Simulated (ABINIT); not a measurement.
Write the native input for ABINIT 10.8.3 (patched build) that does the following.

- Task: single point
- Functional: RPBE
- Potentials or basis: JTH PAW PBE v2.0
- Cutoff: 517 eV
- k mesh: 7 × 7 × 7
- Occupations: fermi-dirac, width 0.05 eV
- Spin: no spin polarisation
- Fine-grid cutoff: 1034.03 eV

AlPt3:

```xyz
4
Lattice="3.8899 0.0000 0.0000 0.0000 3.8899 0.0000 0.0000 0.0000 3.8899" Properties=species:S:1:pos:R:3 pbc="T T T"
Pt    1.9450    0.0000    1.9450
Pt    1.9450    1.9450    0.0000
Pt    0.0000    1.9450    1.9450
Al    0.0000    0.0000    0.0000
```

The cell comes from a database or a generator and needn't be the stable form of this composition.

One way to write it, as run:

run.abi

```
# Pseudopotentials
pp_dirpath "./"
pseudos "Pt.GGA_PBE-JTH.xml, Al.GGA_PBE-JTH.xml"

# Structure
acell 7.3509056321 7.3509056321 7.3509056321
rprim
     1.0000000000     0.0000000000     0.0000000000
     0.0000000000     1.0000000000     0.0000000000
     0.0000000000     0.0000000000     1.0000000000
ntypat 2
znucl 78 13
natom 4
typat 1 1 1 2
xred
     0.5000000000     0.0000000000     0.5000000000
     0.5000000000     0.5000000000     0.0000000000
     0.0000000000     0.5000000000     0.5000000000
     0.0000000000     0.0000000000     0.0000000000

# Plane-wave basis
ecut 517.016339 eV
pawecutdg 38.0
pawxcdev 0

# k points
kptopt 1
ngkpt 7 7 7
nshiftk 1
shiftk 0.0 0.0 0.0

# Exchange and correlation
ixc 15

# Bands and occupations
nband 21
occopt 3
tsmear 0.05 eV

# SCF cycle
nstep 100
tolvrs 1.0e-9

# Output
iomode 3
prtwf 0
prtden 0
prteig 0
prtebands 0
```

Potentials or basis: JTH PAW PBE v2.0.

The run is started by

```bash
$ abinit run.abi > log 2>&1
```

Results of the run:

- Pressure: 9.0 GPa
- Band gap on the k mesh: none (metal or under the smearing width)
- Valence electrons inside the program's atomic spheres: Pt 8.68; Al 0.70

Caveat: the PAW data sets were made with another functional, which shifts forces and pressure a little.

It took 40 s on 1 thread of Arm Neoverse V1 (shared host), peak memory 0.14 GiB.
